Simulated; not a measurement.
VH2:

```
V H
1.0
     0.00000    2.13550    2.13550
     2.13550    0.00000    2.13550
     2.13550    2.13550    0.00000
V H
1 2
Direct
  0.00000 0.00000 0.00000
  0.75000 0.75000 0.75000
  0.25000 0.25000 0.25000
```

Base run:

| Property | Result |
| --- | --- |
| Program | unnamed code |
| Functional | r2SCAN |
| Potentials or basis | built-in PAW |
| Cutoff | 500 eV (not typed: the program's choice for these potentials) |
| k mesh | 11 × 11 × 11 |
| Occupations | fermi-dirac, width 0.05 eV |
| Spin | collinear spin, ferromagnetic start |
| Starting moments | [2.0, 0.0, 0.0] μB |
| Hubbard terms | V d U = 5 eV |

Its results: band gap on the k mesh none (metal or under the smearing width); pressure 39.6 GPa; net moment 2.85 μB per cell; site moments V +1.95; H -0.01 μB.

Problem. After a change of settings the same cell gave: band gap on the k mesh none (metal or under the smearing width); pressure 8.7 GPa; net moment 1.70 μB per cell; site moments V +1.28; H -0.01 μB. Which change was it?
A. hubbard terms from V d U = 5 eV to V d U = 2 eV
B. hubbard terms from V d U = 5 eV to none; hubbard projectors from ortho-atomic (the default) to none
C. hubbard terms from V d U = 5 eV to V d U = 6 eV

Solution. A.

Caveats: the magnetic or orbital state may not be the lowest; the PAW data sets come from PBE, with cores solved anew for the run's functional, which leaves a small shift of forces and pressure; the U is typed as a test and isn't derived for this compound; the pressure on the cell as given is tens of GPa (some runs).

Wall times with 3 atoms in the input: r2SCAN band structure, 17 s; r2SCAN+U band structure (5 runs), 8.5 s to 1.8 min each. They ran on 2 threads of Arm Neoverse V1. Launch command: `dft run input.yaml --threads 2 --pin off --max-ram 5632MiB --backend cpu --events-out ev --progress --plain --runs-dir out`. The times give a sense of scale, and aren't a controlled comparison. The hosts were shared, so the times are rough. The program was a development build.
